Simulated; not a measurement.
Nb2SnC:

```
CELL_PARAMETERS angstrom
3.28321 0.00000 0.00000
-1.64160 2.84334 0.00000
0.00000 0.00000 13.76861
ATOMIC_POSITIONS crystal
Sn 0.66667 0.33333 0.25000
Sn 0.33333 0.66667 0.75000
Nb 0.66667 0.33333 0.91668
Nb 0.66667 0.33333 0.58332
Nb 0.33333 0.66667 0.41668
Nb 0.33333 0.66667 0.08332
C 0.00000 0.00000 0.50000
C 0.00000 0.00000 0.00000
```

The cell comes from a database or a generator and needn't be the stable form of this composition.

Base run:

| Property | Result |
| --- | --- |
| Program | unnamed code |
| Functional | r2SCAN |
| Potentials or basis | built-in PAW |
| Cutoff | 500 eV |
| Density cutoff | 2000 eV |
| k mesh | 9 × 9 × 2 |
| Occupations | fermi-dirac, width 0.05 eV |
| Spin | no spin polarisation |

Its results: band gap on the k mesh none (metal or under the smearing width); pressure -2.4 GPa; largest force 0.372 eV/Å.

Task: The run is repeated on the same cell with these changes: functional from r2SCAN to PBEsol; cutoff from 500 eV to 420 eV; density cutoff from 2000 eV to 1680 eV. What comes out?

Result: Band gap on the k mesh none (metal or under the smearing width); pressure -6.5 GPa; largest force 0.549 eV/Å.

Caveats: the PAW data sets come from PBE, with cores solved anew for the run's functional, which leaves a small shift of forces and pressure.

Not every run made on this cell is shown here.

Wall time of the runs with 8 atoms in the input: PBEsol band structure, 11 s on 4 threads of Arm Neoverse V2; r2SCAN band structure, 41 s on 4 threads of Intel Xeon at 2.5 GHz (Skylake/Cascade Lake). The times give a sense of scale, and aren't a controlled comparison. The hosts were shared, so the times are rough. The program was a development build.
